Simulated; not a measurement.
Molecular dynamics on a 1×1×1 supercell (7 atoms) of Bi2PbSe4 (R-3m), relaxed with r2SCAN+rVV10. Forces come from PBEsol: a Langevin thermostat at fixed volume, 1000 K, steps of 1 fs. Spin polarisation is off, nuclei are classical, and the run is far too short for thermal averages.

```yaml
crystal:
  lattice:
    - [2.0960451578, 1.2101522361, 13.3280936047]
    - [-2.0960451578, 1.2101522361, 13.3280936047]
    - [0.0, -2.4203044721, 13.3280936047]
  atoms:
    - { symbol: Bi, position: [0.5725957992, 0.5725957992, 0.5725957992] }
    - { symbol: Bi, position: [0.4274042008, 0.4274042008, 0.4274042008] }
    - { symbol: Pb, position: [0.0, 0.0, 0.0] }
    - { symbol: Se, position: [0.8679746991, 0.8679746991, 0.8679746991] }
    - { symbol: Se, position: [0.7127644123, 0.7127644123, 0.7127644123] }
    - { symbol: Se, position: [0.2872355877, 0.2872355877, 0.2872355877] }
    - { symbol: Se, position: [0.1320253009, 0.1320253009, 0.1320253009] }
kpoints:
  mp_grid: { grid: [4, 4, 4] }
hamiltonian:
  xc: pbesol
scf:
  occupations: { method: fermi_dirac, width: 0.086 }
md:
  ensemble: nvt_langevin
  temperature: 1000
  timestep: 1.0
  n_steps: 40
  initial_velocities: maxwell_boltzmann
  seed: 2364
```

Command: `dft run input.yaml --threads 4 --pin off --max-ram 4608MiB --backend cpu --events-out ev --progress --plain --runs-dir out`. It ended after 7.6 min on 4 threads of Arm Neoverse N1 (shared host), load about 0.9 per core; peak host memory 0.99 GiB.

```
step  t (fs)  T (K)  free energy F from step 0 (meV/atom)  kinetic energy (meV/atom)  largest force (eV/Å)
   0       0    857                                   0.0                      110.8                  0.04
   1       1    855                                   0.1                      110.5                  0.07
   2       2    853                                   0.2                      110.3                  0.11
   3       3    789                                   0.5                      102.0                  0.15
   4       4    848                                   0.8                      109.6                  0.19
   5       5    859                                   1.3                      111.1                  0.22
   6       6    710                                   1.8                       91.8                  0.25
   7       7    754                                   2.4                       97.5                  0.28
   8       8    725                                   3.0                       93.7                  0.31
   9       9    692                                   3.8                       89.4                  0.34
  10      10    677                                   4.6                       87.5                  0.36
  11      11    643                                   5.4                       83.1                  0.38
  12      12    659                                   6.3                       85.1                  0.40
  13      13    723                                   7.2                       93.4                  0.42
  14      14    678                                   8.2                       87.7                  0.44
  15      15    613                                   9.3                       79.2                  0.46
  16      16    587                                  10.3                       75.9                  0.48
  17      17    630                                  11.3                       81.5                  0.50
  18      18    531                                  12.3                       68.7                  0.51
  19      19    504                                  13.3                       65.2                  0.54
  20      20    467                                  14.2                       60.3                  0.56
  21      21    368                                  15.1                       47.5                  0.58
  22      22    417                                  15.9                       53.9                  0.59
  23      23    388                                  16.8                       50.1                  0.61
  24      24    400                                  17.6                       51.7                  0.63
  25      25    454                                  18.5                       58.7                  0.65
  26      26    565                                  19.3                       73.1                  0.67
  27      27    515                                  20.3                       66.6                  0.68
  28      28    506                                  21.2                       65.4                  0.70
  29      29    498                                  22.1                       64.4                  0.72
  30      30    560                                  23.0                       72.4                  0.73
  31      31    573                                  24.0                       74.0                  0.74
  32      32    560                                  24.9                       72.4                  0.75
  33      33    620                                  25.6                       80.1                  0.76
  34      34    585                                  26.5                       75.7                  0.77
  35      35    646                                  27.4                       83.6                  0.78
  36      36    669                                  28.2                       86.5                  0.79
```

The temperature starts at 857 K, is lowest at step 21 (368 K, 21 fs) and ends at 669 K. The first value is 6/7 of the setting, since velocities are drawn without the motion of the centre of mass and T is counted over all atoms. By the last step the atoms have moved 0.12 Å in the root mean square, the drift of the whole cell taken out, 0.17 Å at most. The job's limit cut the run after 36 of 40 steps.

Positions (Å) and forces (eV/Å) at step 36:
```
Bi   0.086   0.044  22.863     0.075  -0.321   0.430
Bi   0.004  -0.022  17.085    -0.257  -0.245  -0.217
Pb  -0.086  -0.035  -0.052     0.088   0.178   0.395
Se   0.125  -0.040  34.735    -0.330   0.286  -0.239
Se   0.001   0.153  28.542    -0.178  -0.654  -0.248
Se  -0.066  -0.037  11.571     0.211   0.135  -0.421
Se  -0.072  -0.130   5.257     0.390   0.622   0.300
```
